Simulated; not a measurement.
BeCo under compression and expansion

```cif
data_structure
_symmetry_space_group_name_H-M 'P 1'
_symmetry_Int_Tables_number 1
_cell_length_a 2.6060
_cell_length_b 2.6060
_cell_length_c 2.6060
_cell_angle_alpha 90.000
_cell_angle_beta 90.000
_cell_angle_gamma 90.000
_cell_volume 17.70
loop_
_atom_site_label
_atom_site_type_symbol
_atom_site_fract_x
_atom_site_fract_y
_atom_site_fract_z
_atom_site_occupancy
Be1 Be 0.00000 0.00000 0.00000 1
Co1 Co 0.50000 0.50000 0.50000 1
```

The runs use the primitive cell with vectors (2.606, 0.000, 0.000), (0.000, 2.606, 0.000), (0.000, 0.000, 2.606) Å, to which the k mesh refers.

The geometry is COD entry 9008806, unchecked; take it as a test cell.

The magnetic state is the one reached from the start moments; no search over orders was made, so it needn't be the ground state.

Levels of theory: DFT, PBE, all-electron LAPW, scalar-relativistic; DFT, PBE, PAW with the program's default frozen-core files, scalar-relativistic.

For LAPW: a Γ-centred 16×16×16 k mesh, Fermi–Dirac smearing of 0.05 eV, basis error target 1 meV/atom, spin-polarised from start moments Co2 2 μB. PAW takes a cutoff of 420 eV at this cell. The runs share mesh, smearing and spin set-up. Plane-wave (PAW) pressures include the program's estimate of the Pulay term.

The cell above is scaled evenly, with fractional coordinates and shape held.

```tsv
V/V(cell)	V (Å³/atom)	P, LAPW (GPa)	P, PAW (GPa)	moment, LAPW (μB)	free energy over the lowest listed, PAW (meV/atom)
0.9405	8.322	10.02	10.11	0.36	10.8
0.9700	8.584	3.09	3.16	0.38	0.1
1.0000	8.849	-2.95	-2.89	0.40	0.0
1.0300	9.114	-8.10	-8.06	0.42	9.2
1.0600	9.380	-12.51	-12.47	0.44	26.3
```

Problem. What do Birch–Murnaghan fits to the pressures give?

Solution. LAPW: V0 = 8.71 Å³/atom, B0 = 198 GPa, B0′ = 4.2; PAW: V0 = 8.72 Å³/atom, B0 = 198 GPa, B0′ = 4.2.

PAW's V0 lies 0.03 % from the all-electron value and its B0 0.1 %. Symmetry fixes shape and coordinates here, so this is the relaxed modulus.

Timing: 10 timed runs behind this (inputs of 2 atoms) took 8.3 to 43 s of wall time each (median 26 s), on one thread (processor not recorded). The program was a development build.
